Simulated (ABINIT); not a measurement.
SiC (Moissanite 3C):

```
Si C
1.0
     0.00000    2.17900    2.17900
     2.17900    0.00000    2.17900
     2.17900    2.17900    0.00000
Si C
1 1
Direct
  0.00000 0.00000 0.00000
  0.75000 0.75000 0.75000
```

Base run:

| Item | Value |
| --- | --- |
| Program | ABINIT 10.8.3 (patched build) |
| Functional | revPBE |
| Potentials or basis | JTH PAW PBE v2.0 |
| Cutoff | 544 eV |
| k mesh | 10 × 10 × 10 |
| Occupations | fermi-dirac, width 0.05 eV |
| Spin | no spin polarisation |

Its results: band gap on the k mesh 1.37 eV, indirect (least direct gap 4.58 eV); pressure 5.0 GPa.

Task: After a change of settings the same cell gave: band gap on the k mesh 2.14 eV, indirect (least direct gap 5.28 eV); pressure -43.2 GPa. Which change was it?
A. functional from revPBE to rPW86PBE
B. functional from revPBE to HLE16
C. functional from revPBE to LDA; potentials or basis from JTH PAW PBE v2.0 to JTH PAW LDA v2.0
D. functional from revPBE to rSCAN; potentials or basis from JTH PAW PBE v2.0 to SG15 NC PBE v1.2; cutoff from 544 eV to 1333 eV

Result: B.

Caveats: the PAW data sets were made with another functional, which shifts forces and pressure a little (some runs); the cell as given lies far from equilibrium (some runs); the potentials were made for a functional far from this one (some runs); so large a pressure means that the cell lies far from this level's equilibrium, or that cutoff or potentials fall short (some runs); the potentials were made for another functional, which shifts forces and pressure (some runs).

Runs at the PBE level aren't shown here.

Timing: 14 timed runs behind this (inputs of 2 atoms) needed 10 s to 3.5 min of wall time each (median 38 s), on one thread of Arm Neoverse V1 or Arm Neoverse V2. Among them: revPBE band structure, 26 s; LDA band structure (2 runs), 23 to 42 s each; rPW86PBE band structure, 35 s; HLE16 band structure (2 runs), 29 to 57 s each; rSCAN band structure (2 runs), 3 to 3.5 min each. Launch command: `abinit run.abi > log 2>&1`. This isn't a like-for-like benchmark. The hosts were shared, so the times are rough.
